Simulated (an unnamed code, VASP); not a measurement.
## ZnPdF6: VASP beside the unnamed code

Wanted: the spread between two codes on one cell, functional and k mesh. The cell is taken from a series of runs on this material, whose earlier steps may have relaxed, scaled, displaced or heated it; both programs get it as it stands.

Calculated with the unnamed code; plane waves, with VASP 6.6.1 beside it; HSE06 with D3(BJ).

### 1. The starting structure

It takes space group R-3 (No. 148, trigonal). The conventional cell has a = 5.015 Å, b = 5.015 Å, c = 13.870 Å, α = 90.00°, β = 90.00°, γ = 120.00°. Nearest to Zn lie 6 F at 2.02 Å. Pd has 6 F at 1.93 Å nearest. Nearest to F lie 1 Pd at 1.93 Å and 1 Zn at 2.02 Å. Farther neighbours and most contacts between anions are not listed.

### 2. The unnamed code: single point, HSE06 with D3(BJ)

Unnamed-code runs on PAW files that the input asks for by source.

A single point takes one fixed geometry, so differences don't come from the geometry; what else differs is listed under the comparison.

input.yaml reads:

```yaml
crystal:
  lattice:
    - [2.5075695244, 1.4477459399, 4.6233840794]
    - [-2.5075695244, 1.4477459399, 4.6233840794]
    - [0.0, -2.8954918799, 4.6233840794]
  atoms:
    - { symbol: Zn, position: [0.5, 0.5, 0.5] }
    - { symbol: Pd, position: [0.0, 0.0, 0.0] }
    - { symbol: F, position: [0.2421968011, 0.6221105602, 0.8914987527] }
    - { symbol: F, position: [0.8914987527, 0.2421968011, 0.6221105602] }
    - { symbol: F, position: [0.6221105602, 0.8914987527, 0.2421968011] }
    - { symbol: F, position: [0.7578031989, 0.3778894398, 0.1085012473] }
    - { symbol: F, position: [0.1085012473, 0.7578031989, 0.3778894398] }
    - { symbol: F, position: [0.3778894398, 0.1085012473, 0.7578031989] }
kpoints:
  mp_grid: { grid: [3, 3, 3] }
hamiltonian:
  xc: hse06
  pseudopotentials: { kind: paw, source: dft }
  dispersion: d3bj
scf:
  occupations: { method: fixed }
  n_extra_bands: 6
  convergence: { dr2_threshold: 1.0e-09 }
output:
  eigenvalues: true
```

Command:

```bash
> dft run input.yaml --threads 8 --pin off --max-ram 18432MiB --backend cpu --events-out ev --progress --plain --runs-dir out
```

Numbers of over 12 decimals in the logs are rounded to 6 here.

The log of the run:

```text
scf.n_extra_bands = 6 over 40 filled bands (N_el = 80.0): the run solves 46 bands
Engine: dft, aarch64-unknown-linux-gnu
Pseudopotentials: kind: paw
Pseudopotential: Zn, paw, valence charge 20, recommended cutoff 660 eV (normal), Zn.paw
Pseudopotential: Pd, paw, valence charge 18, recommended cutoff 600 eV (normal), Pd.paw
Pseudopotential: F, paw, valence charge 7, recommended cutoff 1050 eV (normal), F.paw
Functional definition: HSE06
  parameter a = 0.25
  parameter omega = 0.11/bohr
  exchange = pbe_x - a*pbe_x_sr(omega) + a*exact_x_sr(omega)
  correlation = pbe_c
davidson cushion auto → on  (no smearing: the cushion is to keep the highest requested band from converging to the state above it; pin scf.eigensolver.cushion to override)
Crystal: 8 atoms, lattice volume = 100.706 Å³
Basis set: ecut = 1050 eV, 7819 PW (Γ)
Bands: 46, of which v1, the nominal top of the filled ones, is band 40 counted from 1 (39 counted from 0)
Symmetry: 6 space group operations
Space group: R-3 (ITA 148), of the structure as read, at distance tolerance 4.7e-5 Å
k-points: 6 of 27
Non-local potential: Zn, projectors of the file, l = 0: 3, l = 1: 3, l = 2: 3, l = 3: 1
Non-local potential: Pd, projectors of the file, l = 0: 3, l = 1: 3, l = 2: 2, l = 3: 2
Non-local potential: F, projectors of the file, l = 0: 2, l = 1: 2, l = 2: 1
PAW form: soft (Blöchl's): semilocal exchange-correlation on the pseudo side does not see the compensation charge
PAW frozen core: Zn, regenerated for the run's functional, and the local potential with it (the file was generated under x = pbe(κ = 0.804, μ = 0.219515), c = pbe(β = 0.066725))
PAW frozen core: Pd, regenerated for the run's functional, and the local potential with it (the file was generated under x = pbe(κ = 0.804, μ = 0.219515), c = pbe(β = 0.066725))
PAW frozen core: F, regenerated for the run's functional, and the local potential with it (the file was generated under x = pbe(κ = 0.804, μ = 0.219515), c = pbe(β = 0.066725))
PAW one-centre angular grid: Zn, 590 points (default); XC on 96 Gauss nodes
PAW one-centre angular grid: Pd, 590 points (default); XC on 119 of its mesh's 427 points in the sphere
PAW one-centre angular grid: F, 110 points (default); XC on 64 Gauss nodes
Initial density: superposition of atomic densities (chi_scale 0.1, normalization cell, long waves kept (reshape's long-wave potential 0.09 eV rms))
Initial wavefunctions: pseudopotential atomic-orbital guess
Functional: x = pbe(κ = 0.804, μ = 0.219515), c = pbe(β = 0.066725), warm-up for x = pbe(κ = 0.804, μ = 0.219515) + 0.25 (exact − pbe) at short range (hse, ω = 0.207870 Å⁻¹), c = pbe(β = 0.066725); HSE06 as pw.x's `hse` composes it (authors' and Libxc's form: `xc: wpbeh`)
SCF iter   1: F=—  HF=-19318.231948 eV  |F-HF|=—  |Δ(HF+E_count)|=         —  Δρ=2.17e-1  dr2=3.36e1  ethr=1.00e-1  ⟨swp⟩=5.0  Hψ=869  notcnv=0
preconditioner: auto → none  [insulator: Δε(μ)=1.694 eV  Ē_g=15.143 eV  n_scr=26 (ndim 8)  ℏωp=29.6 eV  f_vac=0.187]
SCF iter   2: F=—  HF=-19311.016599 eV  |F-HF|=—  |Δ(HF+E_count)|=    7.22e0  Δρ=3.69e-1  dr2=1.21e2  ethr=4.20e-2  ⟨swp⟩=4.0  Hψ=716  notcnv=0  defer=1  recentre
SCF iter   3: F=—  HF=-19310.178237 eV  |F-HF|=—  |Δ(HF+E_count)|=   8.38e-1  Δρ=1.32e-1  dr2=1.42e1  ethr=4.20e-2  ⟨swp⟩=3.8  Hψ=714  notcnv=0
SCF iter   4: F=—  HF=-19306.875729 eV  |F-HF|=—  |Δ(HF+E_count)|=    3.30e0  Δρ=8.12e-2  dr2=4.95e0  ethr=1.77e-2  ⟨swp⟩=2.0  Hψ=612  notcnv=0
iter 5 solved again at ethr=1.08e-4 eV; its pass at ethr=6.19e-3 eV (dr2=8.66e-2 eV) is discarded
SCF iter   5: F=—  HF=-19305.256158 eV  |F-HF|=—  |Δ(HF+E_count)|=    1.62e0  Δρ=1.59e-2  dr2=8.53e-2  ethr=1.08e-4  ⟨swp⟩=3.2  Hψ=1330  notcnv=0
SCF iter   6: F=—  HF=-19305.247278 eV  |F-HF|=—  |Δ(HF+E_count)|=   8.88e-3  Δρ=9.64e-3  dr2=1.18e-1  ethr=1.07e-4  ⟨swp⟩=3.5  Hψ=820  notcnv=0
SCF iter   7: F=—  HF=-19305.235252 eV  |F-HF|=—  |Δ(HF+E_count)|=   1.20e-2  Δρ=7.65e-3  dr2=5.66e-2  ethr=1.07e-4  ⟨swp⟩=2.0  Hψ=612  notcnv=0
SCF iter   8: F=—  HF=-19305.224163 eV  |F-HF|=—  |Δ(HF+E_count)|=   1.11e-2  Δρ=3.76e-3  dr2=1.22e-2  ethr=7.07e-5  ⟨swp⟩=2.7  Hψ=618  notcnv=0
SCF iter   9: F=—  HF=-19305.221655 eV  |F-HF|=—  |Δ(HF+E_count)|=   2.51e-3  Δρ=1.70e-3  dr2=2.46e-3  ethr=1.52e-5  ⟨swp⟩=3.0  Hψ=628  notcnv=0
[...]
SCF 1 stopped early in 10 iterations: F = -19305.221114 eV  dr2 = 5.65e-6
  greatest PAW one-centre occupation: 0.999 electrons in one spin orbital (limit 2), on the Zn atom at site 0 (counted from 0), in its partial waves of l = 0
Initial density: handed on by an earlier stage of this run
Initial wavefunctions: those handed on with the density
Functional: x = pbe(κ = 0.804, μ = 0.219515) + 0.25 (exact − pbe) at short range (hse, ω = 0.207870 Å⁻¹), c = pbe(β = 0.066725); HSE06 as pw.x's `hse` composes it (authors' and Libxc's form: `xc: wpbeh`)
Exchange kernel: α = 0.2500, screened, ω = 0.2079 Å⁻¹, Wigner–Seitz truncation, v(0) = 1023.0210 eV·Å³, q-mesh 3×3×3, nearest image of the exchange supercell L = 15.05 Å, pair-density grid 36×36×36, without the augmentation charges, whose exchange is taken in its separable form by FFT convolution over the k-point mesh (sized by the pseudopotential files, 45×45×54 at the most), smooth part of the exact exchange by density-matrix convolution
Frozen-core exchange: fock
[...]
preconditioner: auto → none  [insulator: Δε(μ)=4.064 eV  Ē_g=17.006 eV  n_scr=26 (ndim 8)  ℏωp=29.6 eV  f_vac=0.220]
[...]
SCF iter   5: F=—  HF=-19306.336497 eV  |F-HF|=—  |Δ(HF+E_count)|=   8.18e-4  Δρ=4.99e-4  dr2=9.17e-5  ethr=7.06e-8  ⟨swp⟩=4.2  Hψ=958  notcnv=0
SCF iter   6: F=-19306.336470 eV  HF=-19306.336471 eV  |F-HF|=1.52e-6  |Δ(HF+E_count)|=   2.57e-5  Δρ=7.96e-5  dr2=4.82e-6  ethr=7.06e-8  ⟨swp⟩=3.8  Hψ=769  notcnv=0
SCF 2 stopped early in 6 iterations: F = -19306.336470 eV  dr2 = 4.82e-6
  greatest PAW one-centre occupation: 1.000 electrons in one spin orbital (limit 2), on the Zn atom at site 0 (counted from 0), in its partial waves of l = 0
hybrid outer 1: dexx = +5.650e-2 eV, tail = 7.63e-5 eV
Exchange kernel: α = 0.2500, screened, ω = 0.2079 Å⁻¹, Wigner–Seitz truncation, v(0) = 1023.0210 eV·Å³, q-mesh 3×3×3, nearest image of the exchange supercell L = 15.05 Å, pair-density grid 36×36×36, without the augmentation charges, whose exchange is taken in its separable form by FFT convolution over the k-point mesh (sized by the pseudopotential files, 45×45×54 at the most), smooth part of the exact exchange by density-matrix convolution
Frozen-core exchange: fock
SCF iter   1: F=—  HF=-19306.335811 eV  |F-HF|=—  |Δ(HF+E_count)|=         —  Δρ=8.73e-5  dr2=3.05e-6  ethr=4.77e-7  ⟨swp⟩=3.3  Hψ=658  notcnv=0
preconditioner: auto → none  [insulator: Δε(μ)=4.017 eV  Ē_g=16.873 eV  n_scr=26 (ndim 8)  ℏωp=29.6 eV  f_vac=0.232]
iter 2 solved again at ethr=2.50e-10 eV; its pass at ethr=3.37e-9 eV (dr2=2.00e-7 eV) is discarded
SCF iter   2: F=—  HF=-19306.335810 eV  |F-HF|=—  |Δ(HF+E_count)|=   3.01e-7  Δρ=3.56e-5  dr2=4.82e-7  ethr=2.50e-10  ⟨swp⟩=2.0  Hψ=1507  notcnv=0
SCF iter   3: F=—  HF=-19306.335811 eV  |F-HF|=—  |Δ(HF+E_count)|=   1.18e-6  Δρ=2.70e-5  dr2=2.61e-7  ethr=2.50e-10  ⟨swp⟩=4.8  Hψ=875  notcnv=0  defer=2
SCF iter   4: F=—  HF=-19306.335811 eV  |F-HF|=—  |Δ(HF+E_count)|=   5.84e-8  Δρ=7.81e-6  dr2=6.53e-8  ethr=2.50e-10  ⟨swp⟩=3.0  Hψ=642  notcnv=0
SCF iter   5: F=—  HF=-19306.335811 eV  |F-HF|=—  |Δ(HF+E_count)|=   1.18e-7  Δρ=9.57e-6  dr2=2.80e-8  ethr=2.88e-11  ⟨swp⟩=4.8  Hψ=753  notcnv=0  defer=6
SCF iter   6: F=—  HF=-19306.335811 eV  |F-HF|=—  |Δ(HF+E_count)|=   1.74e-8  Δρ=5.83e-6  dr2=6.63e-9  ethr=2.23e-11  ⟨swp⟩=4.2  Hψ=682  notcnv=0  defer=3
SCF iter   7: F=-19306.335811 eV  HF=-19306.335811 eV  |F-HF|=4.55e-10  |Δ(HF+E_count)|=   2.64e-9  Δρ=1.22e-6  dr2=5.91e-10  ethr=6.19e-12  ⟨swp⟩=4.2  Hψ=831  notcnv=0  defer=5
SCF 3 converged in 7 iterations: F = -19306.335811 eV  dr2 = 5.91e-10
hybrid outer 2: dexx = +2.126e-6 eV, tail = 1.41e-8 eV, Δε = 3.76e-3 eV (about 7.79e-5 eV left of the loop's levels)
hybrid SCF converged: 2 outer / 13 inner (+10 warm-up), last move |dexx| = 2.13e-6 eV, tail = 1.41e-8 eV
Stability not checked: this state was not tested for a lower state beside it, because the functional holds exact exchange (a hybrid, or Hartree-Fock), whose exchange loop this test does not read (fock_operator; see scf.lower_state_search)
Free energy (F): -19306.335812 eV
Frozen-core exchange: fock
Harris-Foulkes:  -19306.335812 eV  (|F-HF|=4.55e-10)
Internal energy: -19306.335812 eV  (E = F + TS)
E sigma→0 (E₀):  -19306.335812 eV
Fermi energy:    1.486356 eV
--- Per-component energies (eV) ---
  E_band       = -1540.876853
  E_kinetic    = 3275.050646
  E_local      = -16505.241834  (includes V_loc(G=0)·N_el)
  E_nonlocal   = 3063.473692
  E_hartree    = 5645.175769
  E_xc         = -821.102556
  E_vxc        = -1032.112999  (∫ρ·V_xc dr)
  E_exx        = -351.073626  (= α·E_x^exact, valence–valence)
  E_paw        = -6409.609573  (= ΣΔE_a)
  E_vpaw       = -930.248570  (= ΣTr[D̂ρ^β])
  E_aug_tail   = 0.000495  (compensation charges beyond the density's cutoff)
  E_ewald      = -7201.107471
  E_disp       = -0.937303  (pairwise vdW)
  E_core_change = -0.964052  (= ΣΔE_core)
  E_smearing   = -0.000000  (= −TS)
  E_closure    = -0.000000  (closes the sum)
  Σ components = -19306.335812   (vs F -19306.335812, Δ=3.64e-12)
--- Band table (eV; the first three rows and the last of 6) ---
  k-point 0: bands = [... 36 lower, 0.2772, 0.9646, 1.3616, 1.3616, 6.1396, 6.1396, 9.8314, 15.9903, ... 2 higher]
  k-point 1: bands = [... 36 lower, 0.5769, 1.0749, 1.0890, 1.3410, 5.7961, 5.9250, 11.2093, 14.4261, ... 2 higher]
  k-point 2: bands = [... 36 lower, 0.6562, 1.0435, 1.1822, 1.4864, 5.5035, 6.1299, 11.6500, 14.8479, ... 2 higher]
  k-point 5: bands = [... 36 lower, 0.5316, 1.1164, 1.3174, 1.4195, 5.6161, 5.8012, 12.4149, 14.2671, ... 2 higher]
```

Elapsed: 30 s, on 8 threads of Arm Neoverse V2, shared host; peak memory 5.7 GiB.

In the SCF lines HF is the Harris–Foulkes energy and dr2 the Hartree energy of the density residual, in eV; the loop may stop once dr2 is under the threshold and the program's other checks hold. Hψ counts applications of the Hamiltonian.

### 3. VASP: single point, HSE06 with D3(BJ)

The same cell, functional and mesh now go to VASP, with its own data sets.

Lines of VASP's logs that name or quote its potential files are left out.

The run reads the wave functions of an earlier VASP run, which isn't shown here.

INCAR reads:

```
SYSTEM = ZnPdF6
PREC = Accurate
ENCUT = 520
EDIFF = 1E-06
NELM = 100
ISMEAR = 0
SIGMA = 0.01
LREAL = .FALSE.
ALGO = Normal
LHFCALC = .TRUE.
AEXX = 0.25
GGA = PE
HFSCREEN = 0.208
IVDW = 12
VDW_S6 = 1
VDW_S8 = 2.31
VDW_A1 = 0.383
VDW_A2 = 5.685
LASPH = .TRUE.
NBANDS = 40
PRECFOCK = Fast
LORBIT = 11
LWAVE = .FALSE.
LCHARG = .FALSE.
ISIF = 2
```

POSCAR reads:

```
ZnPdF6
1.0
    2.5075695244      1.4477459399      4.6233840794
   -2.5075695244      1.4477459399      4.6233840794
    0.0000000000     -2.8954918799      4.6233840794
Zn Pd F
1 1 6
Direct
    0.5000000000      0.5000000000      0.5000000000
    0.0000000000      0.0000000000      0.0000000000
    0.2421968011      0.6221105602      0.8914987527
    0.8914987527      0.2421968011      0.6221105602
    0.6221105602      0.8914987527      0.2421968011
    0.7578031989      0.3778894398      0.1085012473
    0.1085012473      0.7578031989      0.3778894398
    0.3778894398      0.1085012473      0.7578031989
```

KPOINTS reads:

```
Automatic mesh
0
Gamma
3 3 3
0 0 0
```

Potentials, in the order of the species: Zn, Pd and F (PBE family, release 64).

Command:

```bash
> export OMP_NUM_THREADS=3
> mpirun -np 1 vasp_std
```

The log of the run:

```text
[banner, memory and clock lines left out]
running    1 mpi-ranks, on    1 nodes
 distrk:  each k-point on    1 cores,    1 groups
 distr:  one band on    1 cores,    1 groups
 Offloading initialized ...    1 GPUs detected
 POSCAR found type information on POSCAR ZnPdF
 POSCAR found :  3 types and       8 ions
 LDA part: xc-table for (Slater+PW92), standard interpolation
 found WAVECAR, reading the header
 POSCAR, INCAR and KPOINTS ok, starting setup
 FFT: planning ... GRIDC
 FFT: planning ... GRID_SOFT
 FFT: planning ... GRID
 reading WAVECAR
 the WAVECAR file was read successfully
 initial charge from wavefunction
 entering main loop
       N       E                     dE             d eps       ncg     rms          rms(c)
DAV:   1    -0.409600073726E+02   -0.40960E+02   -0.14053E+00   632   0.300E+01    0.303E+00
DAV:   2    -0.408612380632E+02    0.98769E-01   -0.78659E-01   688   0.182E+01    0.238E+00
DAV:   3    -0.408890818328E+02   -0.27844E-01   -0.89891E-02   632   0.330E+00    0.161E+00
DAV:   4    -0.408829325357E+02    0.61493E-02   -0.17627E-02   640   0.197E+00    0.701E-01
DAV:   5    -0.408838172384E+02   -0.88470E-03   -0.24331E-03   560   0.359E-01    0.487E-01
DAV:   6    -0.408834617500E+02    0.35549E-03   -0.54571E-04   592   0.376E-01    0.322E-01
DAV:   7    -0.408834839369E+02   -0.22187E-04   -0.12875E-04   680   0.136E-01    0.177E-01
DAV:   8    -0.408834695905E+02    0.14346E-04   -0.35050E-05   728   0.833E-02    0.989E-02
DAV:   9    -0.408834703837E+02   -0.79320E-06   -0.74067E-06   560   0.255E-02
   1 F= -.41820596E+02 E0= -.41820596E+02  d E =-.289350E-89
```

(Part 1 of 2 ends here.)

[Lines on the potential files, build, host, timing and source positions are cut from VASP's logs without a mark.]

[Logs are printed without paths, hosts, clocks, repeated set-up lines and the standing remarks that a program may print on its own settings, such as how far it seeks lower states.]

[Hosts, paths, dates, database ids (printed as entryN), source tags and the programs' standing remarks are cut or masked in the printed files.]

[VASP runs that did not converge can be left out without a line of their own.]
